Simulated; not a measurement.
## Defect calculation, host ZrO₂

The calculation used an electronic-structure code, DFT PBE, scalar-relativistic, plane waves, PAW. Run with 420 eV cutoff, 2×2×2 k-mesh, Gaussian smearing of 0.01 eV, collinear spin in charge 0 alone.

Host crystal, relaxed:

```yaml
crystal:
  lattice:
    - [0.00000, 2.55791, 2.55791]
    - [2.55791, 0.00000, 2.55791]
    - [2.55791, 2.55791, 0.00000]
  atoms:
    - { symbol: Zr, position: [0.00000, 0.00000, 0.00000] }
    - { symbol: O, position: [0.25000, 0.25000, 0.25000] }
    - { symbol: O, position: [0.75000, 0.75000, 0.75000] }
```

Supercell of 24 atoms, rows in host cell vectors: 0 0 -2; 0 -2 0; -2 0 0. Atoms relax at the host's cell from a start displaced at random by 0.05 Å near the defect, so other minima may exist. The cell is small, so energies carry finite-size errors of tenths of an eV. The host's Kohn–Sham gap is 3.32 eV. Atoms are taken from and returned to the elements' standard states. Charged cells are corrected for image charges with the computed static dielectric tensor (mean 48.3) and aligned with the host's potential at far atoms (alignment terms reach 0.23 eV; the program doubts the alignment in some charges, where it is up to 0.23 eV). No band-filling term is added, and the Fermi level counts from the host's valence band top.

The defect is a foreign atom on a Zr site at (0.000, 0.000, 0.000) of the host cell.

| charge | E_f at the valence band top (eV) | over the neutral state (eV) | moment (μB) | largest move (Å) | atoms near the site |
| --- | --- | --- | --- | --- | --- |
| +1 | 2.00 | 0.36 | 0.00 | 0.10 | 2 O at 2.30 Å, 6 O at 2.31 Å |
| 0 | 1.64 | 0.00 | 1.00 | 0.27 | 4 O at 2.27 Å, 4 O at 2.34 Å |
| -1 | 1.04 | -0.60 | 0.00 | 0.28 | 4 O at 2.27 Å, 4 O at 2.33 Å |

Among the charges computed the stable one is -1 at the valence band top and stays so across the gap. In charge +1, 0 the extra carrier would gain by moving to a band edge of the host, so it isn't bound in the gap. In charge +1, 0 the cell has partly filled bands: a level of the defect may be part filled, the carrier may sit in the host's bands, or levels may cross between the k points, so transitions that involve it are doubtful.

Task: Which element is it? Judge by the nearest distance in charge 0 and covalent radii.
A. N
B. Y
C. Si
D. B
E. K

Result: B. The nearest neighbour is O at 2.27 Å, and the summed covalent radii with O are 1.50 Å for B, 2.69 Å for K, 1.37 Å for N, 1.77 Å for Si, 2.56 Å for Y, so Y fits best. Bonds can miss such sums by a tenth of an ångström or more.

This fluorite-type form isn't the usual stable structure of the compound.

Timing: 7 of the runs behind this (inputs of 2 to 24 atoms) took 0.93 s to 3.2 min of wall time each (median 17 s), on 1 to 4 threads of Intel Xeon 6975P-C (Granite Rapids) or Intel Xeon Platinum 8259CL (Skylake/Cascade Lake), where recorded. Among them: PBE single point, 0.93 s on 4 threads; PBE relaxation (3 runs), 17 s to 3.2 min each on 4 threads. Launch command of the longest: `dft run input.yaml --threads 4 --pin off --max-ram 10240MiB --backend cpu --events-out ev --progress --plain --runs-dir out`. Each time covers all that its run computed. Some machines were shared, so the times are rough. The program was a development build.
